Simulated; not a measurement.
## What is wrong with this input? (CoO)

Someone meant to compute CoO with PBEsol, plane waves and PAW and wrote this input.

```yaml
crystal:
  lattice:
    - [-1.5080001529, 1.5080001529, 2.1072499549]
    - [1.5080001529, -1.5080001529, 2.1072499549]
    - [1.5080001529, 1.5080001529, -2.1072499549]
  atoms:
    - { symbol: Co, position: [0.0, 0.0, 0.0], spin: 2.74 }
    - { symbol: O, position: [0.5, 0.5, 0.0], spin: 0.38 }
basis:
  ecutwfc: 420
kpoints:
  mp_grid: { grid: [20, 20, 20] }
hamiltonian:
  xc: pbesol
scf:
  occupations: { method: fermi_dirac, width: 0.3 }
output:
  forces: true
  stress: true
  eigenvalues: true
  populations: true
magnetization:
  spin_polarized: true
```

Command:

```bash
dft run input.yaml --threads 1 --pin off --max-ram 2560MiB --backend cpu --events-out ev --progress --plain --runs-dir out
```

The program printed (HF is the Harris–Foulkes energy, dr2 the density residual in eV):

```text
k-points: 641 of 8000
PAW frozen core: Co, regenerated for the run's functional, and the local potential with it (the file was generated under x = pbe(κ = 0.804, μ = 0.2195), c = pbe(β = 0.0667))
PAW frozen core: O, regenerated for the run's functional, and the local potential with it (the file was generated under x = pbe(κ = 0.804, μ = 0.2195), c = pbe(β = 0.0667))
Initial density: superposition of atomic densities
Starting moments: Σ|m| = 3.12 μB on 2 of 2 sites
SCF iter   1: HF=-5651.886890 eV  Δρ=1.81e-1 (↑8.25e-2 ↓1.81e-1) dr2=7.97e0  dr2_m=1.18e0  M=1.928 μB ∫|m|=1.928 μB
SCF iter   2: HF=-5651.689225 eV  Δρ=7.77e-2 (↑4.25e-2 ↓7.77e-2) dr2=1.64e0  dr2_m=3.00e-1  M=2.119 μB ∫|m|=2.120 μB
SCF iter   3: HF=-5652.004513 eV  Δρ=2.35e-2 (↑1.84e-2 ↓2.35e-2) dr2=8.89e-2  dr2_m=2.46e-2  M=2.408 μB ∫|m|=2.411 μB
SCF iter   4: HF=-5652.385663 eV  Δρ=3.27e-2 (↑1.31e-2 ↓3.27e-2) dr2=1.03e-1  dr2_m=5.88e-2  M=2.533 μB ∫|m|=2.537 μB
   ...
SCF iter   9: HF=-5652.662152 eV  Δρ=9.05e-5 (↑4.64e-5 ↓9.05e-5) dr2=9.83e-7  dr2_m=6.56e-7  M=2.639 μB ∫|m|=2.648 μB
SCF iter  10: HF=-5652.662152 eV  Δρ=7.64e-6 (↑7.64e-6 ↓5.54e-6) dr2=3.19e-9  dr2_m=6.18e-9  M=2.639 μB ∫|m|=2.648 μB
SCF iter  11: F=-5652.662152 eV  HF=-5652.662152 eV  Δρ=3.82e-6 (↑7.29e-7 ↓3.82e-6) dr2=2.20e-9  dr2_m=6.78e-10  M=2.639 μB ∫|m|=2.648 μB
SCF 1 converged in 11 iterations: F = -5652.662152 eV  dr2 = 2.20e-9
SCF converged after 11 iterations
Magnetization: 2.6391 μB (12.8195 up, 10.1805 down)
Absolute magnetization: 2.6477 μB (∫|ρ↑−ρ↓|, with the PAW one-centre terms)
Per-site moments (μB) at R_I (Å): [(2.2598, 0.8692), (0.2542, 0.8692)]
Free energy (F): -5652.662152 eV
E sigma→0 (E₀):  -5652.319905 eV
Entropy (-TS):   -0.684493 eV (-342.247 meV/atom)
Fermi energy:    14.038474 eV
--- Forces (eV/Å), atoms counted from 1 ---
  atom   1  Co    -0.00000000     0.00000000     0.00000000
  atom   2  O     -0.00000000     0.00000000    -0.00000000
--- Stress (GPa, compression-positive) ---
       -9.532681       0.000000       0.000000
        0.000000      -9.532681       0.000000
        0.000000       0.000000      -8.971945
  P = ⅓ Tr σ = -9.3458 GPa (-93.458 kbar)
```

**Question.** What is the cause?
A. An unconverged density accepted at the iteration limit
B. An SCF threshold too tight for the iterations allowed
C. A Hubbard U on a species that isn't in the cell
D. A smearing that washes the moments out
E. Fixed occupations on a metal

**Answer.** D. A wide smearing acts like a high electronic temperature and shrinks the moments. The cure is a narrower smearing.

Mended input, as a difference (which also takes the starting moments of the reference run):

```diff
 crystal:
   atoms:
-    - { symbol: Co, position: [0.0, 0.0, 0.0], spin: 2.74 }
-    - { symbol: O, position: [0.5, 0.5, 0.0], spin: 0.38 }
+    - { symbol: Co, position: [0.0, 0.0, 0.0], spin: 2.71 }
+    - { symbol: O, position: [0.5, 0.5, 0.0], spin: 0.36 }
 scf:
-  occupations: { method: fermi_dirac, width: 0.3 }
+  occupations: { method: gaussian, width: 0.1 }
```

Result of the mended run: a pressure of -9.11 GPa, no gap, site moments (μB) Co +2.49, O +0.34. The faulty run's energy lay 33.7 meV per atom lower. That is no sign of a better state: at so wide a smearing even the energy extrapolated to zero width is off.

Time of the mended run: 2.4 min on 1 thread of Intel(R) Xeon(R) Processor @ 2.50GHz (Skylake/Cascade Lake), with other jobs on the host, peak memory 0.64 GiB.